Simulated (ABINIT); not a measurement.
Crystal: CaS (Oldhamite).

```
Ca S
1.0
     0.00000    2.84300    2.84300
     2.84300    0.00000    2.84300
     2.84300    2.84300    0.00000
Ca S
1 1
Direct
  0.00000 0.00000 0.00000
  0.50000 0.50000 0.50000
```

| Property | Result |
| --- | --- |
| Program | ABINIT 10.8.3 (patched build) |
| Task | single point |
| Functional | PBE |
| Potentials or basis | JTH PAW PBE v2.0 |
| Cutoff | 544 eV |
| k mesh | 8 × 8 × 8 |
| Occupations | fermi-dirac, width 0.05 eV |
| Spin | no spin polarisation |

On this cell: pressure 0.7 GPa; largest force zero by symmetry; band gap on the k mesh 2.35 eV, indirect (least direct gap 3.16 eV).

The same run follows on a disturbed copy (atoms moved at random, drawn with an rms of 0.05 Å):

```xyz
2
Lattice="0.0000 2.8430 2.8430 2.8430 0.0000 2.8430 2.8430 2.8430 0.0000" Properties=species:S:1:pos:R:3 pbc="T T T"
Ca    0.0065   -0.0216   -0.0003
S     2.8451    2.8682    2.8768
```

Task: What does the disturbed cell give?

Result: The energy moves by +2.8 meV/atom; pressure 0.8 GPa; largest force 0.188 eV/Å; band gap on the k mesh 2.37 eV, indirect (least direct gap 3.17 eV).

Forces on the atoms (eV/Å):
```
Ca  -0.014  0.150  0.111
S    0.014 -0.150 -0.111
```

Stress tensor (GPa, compression positive):
```
 0.68  0.00  0.00
 0.00  0.84 -0.04
 0.00 -0.04  0.76
```

A k mesh can miss the band edges.

Run times: of two timed runs behind this (PBE single point; inputs of 2 atoms), the shorter needed 13 s of wall time and the longer 93 s, on one thread of Arm Neoverse V2. Launch command: `abinit run.abi > log 2>&1`. The hosts were shared, so the times are rough.
